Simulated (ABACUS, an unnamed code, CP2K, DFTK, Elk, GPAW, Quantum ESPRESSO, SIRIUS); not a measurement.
NaI: bulk modulus by level of theory

It takes space group Fm-3m (No. 225, cubic). Conventional cell: a = 6.473 Å, b = 6.473 Å, c = 6.473 Å, α = 90.00°, β = 90.00°, γ = 90.00°. I (site symmetry m-3m) is surrounded by 6 Na at 3.24 Å. Na (site symmetry m-3m) has 6 I at 3.24 Å as nearest neighbours.

```tsv
rung	level	program and potentials	cutoff (eV)	k mesh	smearing	core time	chip	bulk modulus (GPa)	notes
GGA	PBE	unnamed code, all-electron LAPW, scalar-relativistic	-	7 × 7 × 7	fermi-dirac 0.05	20 s	Intel Xeon 6975P-C Granite Rapids	15.1	-
GGA	PBEsol	unnamed code, all-electron LAPW, scalar-relativistic	-	7 × 7 × 7	fermi-dirac 0.05	21 s	Arm Neoverse V2	17.1	-
GGA + dispersion	PBE+D4	GPAW, GPAW PAW data sets (gpaw-data 1.2.1)	800	6 × 6 × 6	fermi-dirac 0.05	-	Intel Xeon 6975P-C Granite Rapids	17.7	-
GGA	PW91	GPAW, PAW data sets generated for this functional	800	6 × 6 × 6	fermi-dirac 0.05	-	Intel Xeon 6975P-C Granite Rapids	15.0	-
GGA	B86bPBE	ABACUS, SPMS ONCV 1.0 PBE, plane waves	1211	6 × 6 × 6	fermi-dirac 0.05	-	AMD EPYC 9R14 Zen 4	14.7	potentials made for PBE; fit through 4 volumes
GGA	PBE	GPAW, GPAW PAW data sets (gpaw-data 1.2.1)	800	7 × 7 × 7	fermi-dirac 0.05	-	Arm Neoverse V1	15.0	-
GGA	PBEsol	GPAW, PAW data sets generated for this functional	800	7 × 7 × 7	fermi-dirac 0.05	-	Intel Xeon Platinum 8259CL Skylake/Cascade Lake	17.1	-
GGA	PBE	Quantum ESPRESSO, SSSP 1.3 efficiency PBE	748	7 × 7 × 7	fermi-dirac 0.05	-	Arm Neoverse V1	15.1	-
GGA	PBE	CP2K, POTENTIAL_UZH I GTH-PBE-q7, Na GTH-PBE-q9; TZVP-MOLOPT-PBE-GTH basis	-	7 × 7 × 7	fermi-dirac 0.05	-	Arm Neoverse V2	13.9	atomic basis
GGA	PBEsol	Quantum ESPRESSO, PseudoDojo 0.4.1 SR PBEsol standard	1197	7 × 7 × 7	fermi-dirac 0.05	-	Arm Neoverse V2	17.2	-
GGA	PBEsol	CP2K, POTENTIAL_UZH I GTH-PBE-q7, Na GTH-PBE-q9; TZVP-MOLOPT-PBE-GTH basis	-	7 × 7 × 7	fermi-dirac 0.1	-	Intel Xeon Platinum 8488C Sapphire Rapids	15.9	atomic basis; potentials made for PBE
GGA	AM05	SIRIUS, all-electron FP-LAPW, apw+lo standard	-	7 × 7 × 7	fermi-dirac 0.05	-	Arm Neoverse V2	14.1	-
non-local van der Waals functional	rev-vdW-DF2	Quantum ESPRESSO, PseudoDojo 0.4.1 SR PBE standard	1197	7 × 7 × 7	fermi-dirac 0.05	-	Arm Neoverse V2	17.1	potentials made for PBE
GGA	PBE	DFTK, PseudoDojo SR PBE 0.4.1 standard (PBE)	1197	7 × 7 × 7	fermi-dirac 0.05	-	Intel Xeon Platinum 8488C Sapphire Rapids	15.2	-
GGA	PBE	Elk, all-electron APW+lo, large basis	-	7 × 7 × 7	fermi-dirac 0.05	-	Arm Neoverse N1	15.1	-
```

Times are single runs on shared hosts and different chips, so they are rough; meshes, cutoffs and the tasks' sizes weigh on the time. Task: equation of state. All rows: no spin polarisation. Smearing widths are in eV. The cell comes from a database and isn't always the measured one. Meshes differ between rows, which moves values too. Meshes are those of the run's cell of 2 atoms unless a note names another. Runs on faulty files, with rough fits or with known faults for this quantity aren't shown. No row holds spin-orbit coupling.

By rung: GGA 14.1 to 17.2; GGA + dispersion 17.7; non-local van der Waals functional 17.1; GGA in atomic bases 13.9 to 15.9 (GPa).

The version of Quantum ESPRESSO was 7.5.
